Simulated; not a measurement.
Space group P4/nmm:1 (No. 129). a = 3.727 Å, b = 3.727 Å, c = 8.258 Å, α = 90.00°, β = 90.00°, γ = 90.00°
```tsv
atom	site	symmetry	x	y	z
Ti	2c	4mm	0.5000	0.0000	0.2475
Ge	2a	-4m2	0.0000	0.0000	0.0000
Sb	2c	4mm	0.5000	0.0000	0.6165
```

Equation of state of this TiGeSb structure (not necessarily the ground state), with shape and atoms relaxed at each volume where symmetry leaves them free. It has no gap at any of these volumes. Method: DFT PBE, scalar-relativistic, plane waves, PAW.

Cutoff 420 eV; k points 10×10×6 on the computed 6-atom cell (Γ-centred); Gaussian smearing, width 0.10 eV; no spin polarisation.

```tsv
V (Å³/atom)	E − E(largest V) (meV/atom)	P (GPa)
16.827	57.69	16.86
17.400	7.18	11.53
17.974	-25.77	7.03
18.548	-43.88	3.22
19.121	-49.43	0.00
19.695	-44.35	-2.72
20.268	-30.30	-5.02
21.033	0.00	-7.53
```

Fit a third-order Birch–Murnaghan equation to E(V).

V0 = 19.12 Å³/atom, B0 = 99 GPa, B0' = 4.6.

Spin-orbit coupling is left out, which matters for the bands of heavy elements.

Cost: 8 runs of about 8.8 core-minutes in all, on AMD EPYC 9R14 (Zen 4) (shared hosts).